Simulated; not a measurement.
# Polymorphs of Fe2O3

Computed with DFT PBE, scalar-relativistic, plane waves, PAW. Settings: cutoff 420 eV, Γ-centred meshes spaced at most about 0.3 Å⁻¹, and about 0.25 Å⁻¹ or finer for metals (2π included), Gaussian smearing. Spin is collinear.

The zero of energy is the elements' standard structures at the same level (O₂ as a molecule); no fitted shifts are applied.

These are static total energies at zero pressure. The comparison covers the computed candidates alone. Kohn–Sham gaps at this level usually fall short of measured ones. In such compounds of Fe a zero gap at this level may well be an artefact, since no Hubbard U is applied. The magnetic state reached may not be the lowest.

Invented guesses and database cells were relaxed alike, and ends that match in structure, energy and magnetic state were merged. ΔE counts from the first row. Coordination counts O atoms around Fe (those within 1.25 times the shortest such distance or 1.15 times the sum of covalent radii; a plus sign parts nearer from farther groups; the shortest distance is added where it is long for a bond; a slash parts the counts of unlike sites). The ends were matched against large subsets of the Crystallography Open Database and the Materials Project, so a missing match doesn't prove that a structure is unreported.

```
#              reached from      type and space group  atoms  Å³/atom        coordination  ΔE (meV/atom)  gap on mesh (eV)           moments                    in databases
1     a measured cell (COD)  corundum, R-3c (No. 167)     10     10.0              Fe 3+3              0              0.58   opposed, 3.3 μB                             COD
2  a Materials Project cell  corundum, R-3c (No. 167)     10      8.8                Fe 6             89              0.00  parallel, 0.9 μB  Materials Project, matches COD
3  a Materials Project cell             Cmcm (No. 63)     10      8.9            Fe 6/6+2            223              0.00  parallel, 2.5 μB               Materials Project
4        Tl2F3 type (Pm-3m)           Pm-3m (No. 221)      5     10.1  Fe 6/12 from 2.6 Å            641              0.00  parallel, 3.0 μB                        no match
```

The lowest: Space group R-3c (No. 167), trigonal, a = 5.008 Å, c = 13.863 Å. Fe is surrounded by 3 O at 1.92 Å and 3 O at 2.14 Å; O has 2 Fe at 1.92 Å and 2 Fe at 2.14 Å. Its energy over the elements is −1.278 eV/atom. It is a structure that the Crystallography Open Database (COD) lists.

```
Fe O
1.0
     2.50416    1.44578    4.62088
    -2.50416    1.44578    4.62088
     0.00000   -2.89156    4.62088
Fe O
4 6
Direct
  0.64399 0.64399 0.64399
  0.35601 0.35601 0.35601
  0.85606 0.85606 0.85606
  0.14394 0.14394 0.14394
  0.05987 0.44020 0.75000
  0.94013 0.55980 0.25000
  0.75000 0.05987 0.44020
  0.44020 0.75000 0.05987
  0.25000 0.94013 0.55980
  0.55980 0.25000 0.94013
```

The second: Space group R-3c (No. 167), trigonal, a = 4.773 Å, c = 13.309 Å. Fe has 6 O at 1.89–1.96 Å; O has 4 Fe at 1.89–1.96 Å. Counting O atoms around Fe, the first has Fe 3+3 and the second has Fe 6. The first is the arrangement of the second with opposed moments near 3.3 μB. Cells relaxed within their symmetry can be saddle points.

```cif
data_structure
_symmetry_space_group_name_H-M 'R-3c:H'
_symmetry_Int_Tables_number 167
_cell_length_a 4.7726
_cell_length_b 4.7726
_cell_length_c 13.3085
_cell_angle_alpha 90.000
_cell_angle_beta 90.000
_cell_angle_gamma 120.000
_cell_volume 262.53
loop_
_atom_site_label
_atom_site_type_symbol
_atom_site_symmetry_multiplicity
_atom_site_Wyckoff_symbol
_atom_site_fract_x
_atom_site_fract_y
_atom_site_fract_z
_atom_site_occupancy
Fe1 Fe 12 c 0.00000 0.00000 0.34549 1
O1 O 18 e 0.68685 0.68685 0.25000 1
```

Some candidate types were left out of the draw beforehand, so a known form may be missing.
